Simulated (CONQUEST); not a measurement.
# CdO (Monteponite) in CONQUEST: convergence with k mesh

The system is CdO (Monteponite).

```xyz
4
Lattice="3.3227 0.0000 0.0000 0.0000 3.3227 0.0000 0.0000 0.0000 4.6990" Properties=species:S:1:pos:R:3 pbc="T T T"
Cd    0.0627    3.2540    0.0056
Cd    1.7241    1.5926    2.3551
O     1.6486    1.7325    4.6430
O     3.3099    0.0712    2.2935
```

The cell isn't the ideal one: atoms moved at random.

```yaml
Program: CONQUEST 1.3
Task: convergence study
Functional: LDA
Potentials_or_basis: PseudoDojo NC LDA, SZP, grid cutoff 150 Ha
k_mesh: 1 × 1 × 1
Occupations: fermi-dirac, width 0.05 eV
Spin: no spin polarisation
```

These are the settings of the first run; the series varies k mesh, with any setting tied to it.

Hardware: 1 thread of AMD EPYC 7B13 (Zen 3), with other jobs on the host.

| k mesh | energy less the tightest run, at zero smearing (meV/atom) | pressure (GPa) | largest force (eV/Å) | gap on the mesh (eV) | SCF cycles | CPU time (s) | peak memory (GiB) |
| --- | --- | --- | --- | --- | --- | --- | --- |
| 1 × 1 × 1 | 989.98 | -0.52 | - | 0.100 | 20 | 23 | 0.43 |
| 2 × 2 × 2 | 192.18 | 7.11 | 0.613 | 0.000 | 7 | 17 | 0.43 |
| 3 × 3 × 2 | 22.40 | 4.85 | 0.757 | 0.000 | 7 | 19 | 0.43 |
| 4 × 4 × 3 | 3.29 | 4.15 | 0.762 | 0.000 | 7 | 21 | 0.43 |
| 5 × 5 × 3 | 0.05 | 4.07 | 0.756 | 0.000 | 7 | 21 | 0.43 |
| 6 × 6 × 4 | -0.82 | 3.97 | 0.754 | 0.000 | 7 | 30 | 0.43 |
| 7 × 7 × 5 | -0.55 | 3.95 | 0.752 | 0.000 | 7 | 32 | 0.43 |
| 8 × 8 × 6 | -0.40 | 3.93 | 0.751 | 0.000 | 7 | 50 | 0.43 |
| 10 × 10 × 7 | -0.16 | 3.92 | 0.750 | 0.000 | 7 | 70 | 0.43 |
| 12 × 12 × 8 | 0.00 | 3.93 | 0.751 | 0.000 | 7 | 110 | 0.43 |

Against the tightest run, the energy stays within 1 meV/atom from 5 × 5 × 3 on; the pressure stays within 0.1 GPa from 6 × 6 × 4 on; the largest force stays within 0.005 eV/Å from 6 × 6 × 4 on; the gap on the mesh stays within 0.01 eV from 2 × 2 × 2 on. Meshes of other sizes hit other points, so gaps and Fermi surfaces needn't settle smoothly. The tightest run that finished is the yardstick and may itself not be fully converged.

Caveat, for the tightest run too: the atomic basis is small; the basis of atomic orbitals isn't converged, which shifts pressures, moduli and gaps.
